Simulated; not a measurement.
# LuSb: properties at the relaxed cell

The task here is to estimate one member of a computed series from the others.

Program: an electronic-structure code. Level of theory: DFT PBE, scalar-relativistic, plane waves, PAW. These are calculated values, not measurements.

1 further run of the same task is left out (set aside as unsound or not needed).

### The structure to begin with

The structure is cubic, space group Fm-3m (No. 225). The conventional cell has a = 6.093 Å, b = 6.093 Å, c = 6.093 Å, α = 90.00°, β = 90.00°, γ = 90.00°. Lu (site symmetry m-3m) has 6 Sb at 3.05 Å as nearest neighbours. Sb (site symmetry m-3m) has 6 Lu at 3.05 Å as nearest neighbours.

Structure file:

```cif
data_structure
_symmetry_space_group_name_H-M 'P 1'
_symmetry_Int_Tables_number 1
_cell_length_a 4.3084
_cell_length_b 4.3084
_cell_length_c 4.3084
_cell_angle_alpha 60.000
_cell_angle_beta 60.000
_cell_angle_gamma 60.000
_cell_volume 56.55
loop_
_atom_site_label
_atom_site_type_symbol
_atom_site_fract_x
_atom_site_fract_y
_atom_site_fract_z
_atom_site_occupancy
Lu1 Lu 0.00000 0.00000 0.00000 1
Sb1 Sb 0.50000 0.50000 0.50000 1
```

It goes back to an entry of the Materials Project.

This cell was relaxed beforehand with the same method: volume 28.27 Å³/atom, gap on the mesh none (metal).

The first run:

input.yaml reads:

```yaml
crystal:
  lattice:
    - [0.0, 3.0464877587, 3.0464877587]
    - [3.0464877587, 0.0, 3.0464877587]
    - [3.0464877587, 3.0464877587, 0.0]
  atoms:
    - { symbol: Lu, position: [0.0, 0.0, 0.0] }
    - { symbol: Sb, position: [0.5, 0.5, 0.5] }
basis:
  ecutwfc: 420
kpoints:
  mp_grid: { grid: [12, 12, 12] }
  band_path:
    path:
      - [[0.0, 0.0, 0.0], [0.5, 0.0, 0.5], [0.625, 0.25, 0.625]]
      - [[0.375, 0.375, 0.75], [0.0, 0.0, 0.0], [0.5, 0.5, 0.5], [0.5, 0.25, 0.75], [0.5, 0.0, 0.5]]
    npoints: 14
hamiltonian:
  xc: pbe
scf:
  occupations: { method: gaussian, width: 0.1 }
  n_extra_bands: 6
output:
  forces: true
  stress: true
  eigenvalues: true
  populations: true
  dos: { projected: true, de: 0.02, nscf_kmesh: { grid: [18, 18, 18] } }
  bader: true
  write_density: true
  write_potential: true
  elf: true
  volumetric_format: npy
```

The run is started by

```sh
$ dft run input.yaml --threads 1 --pin off --max-ram 2560MiB --backend cpu --events-out ev --progress --plain --runs-dir out
```

Among the steps run: Bands, states and charges; Relaxing with PBEsol; The cell under LDA; Relaxing with PBE+D3(BJ).

One table of the session follows, with a row left open; its other results are not shown here.

It belongs to the step «Relaxed cells side by side». 

| functional | a (Å) | b (Å) | c (Å) | volume (Å³/atom) |
| --- | --- | --- | --- | --- |
| PBE | 4.308 | 4.308 | 4.308 | 28.27 |
| PBEsol | 4.241 | 4.241 | 4.241 | 26.96 |
| LDA | ? | ? | ? | ? |
| PBE+D3(BJ) | 4.251 | 4.251 | 4.251 | 27.15 |

Q: Estimate the row for LDA from the others.

**Answer.** a (Å): 4.193; b (Å): 4.193; c (Å): 4.193; volume (Å³/atom): 26.06. In the column «a (Å)» it is the lowest.

Wall time of the runs with 2 atoms in the input, where recorded: PBE cell relaxation, 21 s; PBEsol cell relaxation, 25 s; PBE+D3(BJ) cell relaxation, 26 s; LDA cell relaxation, 27 s; PBE single point, 67 s; PBE single point with spin-orbit coupling, 2.2 min. They ran on one thread of Intel Xeon Platinum 8223CL (Skylake/Cascade Lake) or Intel Xeon at 2.5 GHz (Skylake/Cascade Lake). This isn't a like-for-like benchmark. The hosts were shared, so the times are rough. The program was a development build.
